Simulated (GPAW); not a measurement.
The system is NaBi.

```
Bi Na
1.0
     3.40520    0.00000    0.00000
     0.00000    3.40520    0.00000
     0.00000    0.00000    4.86714
Bi Na
1 1
Direct
  0.00000 0.00000 0.00000
  0.50000 0.50000 0.50000
```

The cell is a database's computed one.

```yaml
Program: GPAW 26.7.0
Task: relaxation of cell and atoms
Functional: PBE
Dispersion: D3(BJ)
Potentials_or_basis: GPAW PAW data sets (gpaw-data 1.2.1)
Cutoff: 800 eV
Basis: pw
k_mesh: 6 × 6 × 4
Occupations: fermi-dirac, width 0.05 eV
Spin: no spin polarisation
```

At the start: pressure -1.1 GPa; volume 28.22 Å³/atom.

Task: How do energy, volume and symmetry change on relaxing?

Result: Over 7 steps the energy falls by 5.3 meV/atom and the volume is 27.50 Å³/atom (-2.5 %); space group P4/mmm (No. 123, to 0.05 Å).

Step by step:
```
step  energy change (eV)  largest force (eV/Å)  pressure (GPa)  volume (Å³)
   1              0.0000                0.0000           -1.07        56.44
   2             -0.0019                0.0000           -0.94        56.21
   3             -0.0089                0.0000            0.19        54.43
   4             -0.0090                0.0000            0.14        54.50
   5             -0.0097                0.0000           -0.06        54.87
   6             -0.0102                0.0000           -0.12        55.02
   7             -0.0106                0.0000           -0.07        55.01
```

Final structure:
```
Bi Na
1.0
     3.33662    0.00000    0.00000
     0.00000    3.33662    0.00000
     0.00000    0.00000    4.94086
Bi Na
1 1
Direct
  0.00000 0.00000 0.00000
  0.50000 0.50000 0.50000
```

Caveat: the real-space grid changes only in steps as the cell moves; pairwise dispersion overbinds metals, which lowers pressure and volume.

Timing: a run of the PBE+D3(BJ) cell relaxation behind this (2 atoms in its input) needed 2.6 min on one thread of Intel Xeon Platinum 8259CL (Skylake/Cascade Lake). The host was shared, so the time is rough.
